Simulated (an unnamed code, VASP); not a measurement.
**One calculation of HfH2, two programs**

```
Hf H
1.0
    -1.72733    1.72733    2.16587
     1.72733   -1.72733    2.16587
     1.72733    1.72733   -2.16587
Hf H
1 2
Direct
  0.00000 0.00000 0.00000
  0.25000 0.75000 0.50000
  0.75000 0.25000 0.50000
```

Change from the starting cell: volume scaled by 0.98.

Alike in both runs: task single point; functional PBE; k mesh 11 × 11 × 11; occupations fermi-dirac, width 0.05 eV; no spin polarisation.

|  | VASP | unnamed code |
| --- | --- | --- |
| version | VASP 6.6.1 | unnamed code |
| potentials or method | VASP PAW PBE potentials, release 64 (Hf_pv, H) | unnamed-code PAW |
| plane-wave cutoff (eV) | 520 | 420 |
| valence electrons in the cell | 12 | 28 |

|  | VASP | unnamed code | unnamed code less VASP |
| --- | --- | --- | --- |
| gap on the k mesh at the Fermi level (eV) | none | none | - |
| pressure (GPa) | 1.7 | 2.6 | +0.81 |
| largest component of the traceless stress (GPa) | 0.50 | 0.55 | +0.051 |

A gap of «none» marks a metal or a gap that the smearing closes. The two sets of potentials don't hold the same shells in valence.

Spin-orbit coupling is left out, which matters for the levels of Hf.

How long it took:

|  | VASP | unnamed code |
| --- | --- | --- |
| wall time | not given | 1.6 s |
| run on | 1 core | 2 threads |
| processor | AMD EPYC 7R43 (Zen 3) | Arm Neoverse V1 |
| launch command | `mpirun -np 1 vasp_std > vasp.out` | `dft run input.yaml --threads 2 --pin off --max-ram 5120MiB --backend cpu --events-out ev --progress --plain --runs-dir out` |

Each time is that of a single run on a shared host, so it is rough. A time includes anything else that the run computed. The unnamed code was a development build.
